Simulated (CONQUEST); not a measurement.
**Pt under changes of volume**

One of the cells (15.080 Å³/atom); the others are scaled copies at fixed shape and fractional positions:

```
Pt
1.0
     2.77313    0.00000    0.00000
     0.00000    2.77313    0.00000
     0.00000    0.00000    3.92180
Pt
2
Direct
  0.00000 0.00000 0.00000
  0.50000 0.50000 0.50000
```

| Property | Result |
| --- | --- |
| Program | CONQUEST 1.3 |
| Functional | PBE |
| Potentials or basis | PseudoDojo NC PBE, DZP, grid of 32 × 32 × 40 points |
| k mesh | 10 × 10 × 7 |
| Occupations | fermi-dirac, width 0.05 eV |
| Spin | no spin polarisation |

```csv
volume (Å³/atom),energy over the lowest point (meV/atom),pressure (GPa)
14.175,152.06,36.0
14.477,93.08,27.1
14.778,?,?
15.080,21.17,12.4
15.381,4.00,6.5
15.985,0.00,-3.6
```

What does the run at 14.778 Å³/atom give?

Energy over the lowest point 50.29 meV/atom; pressure 19.1 GPa.

Worked out: A Birch-Murnaghan fit of order 3 (a polynomial in V^(-2/3)) to the other rows has its minimum at 15.74 Å³/atom with B0 = V·E''(V) = 245 GPa and B' = 6.4. It gives 50.25 meV/atom at 14.778 Å³/atom, against the run's 50.29, and -dE/dV = 19.0 GPa, against 19.1.

Energies are extrapolated to zero smearing.

Caveats: the basis of atomic orbitals isn't converged, which shifts pressures, moduli and gaps; the run breaks the cell's symmetry a little.

Cost: 6 timed runs behind this (PBE equation of state) took 62 to 73 s of wall time each (median 64 s), on one thread of Intel Xeon Platinum 8488C (Sapphire Rapids). Launch command: `Conquest`. The hosts were shared with other jobs.
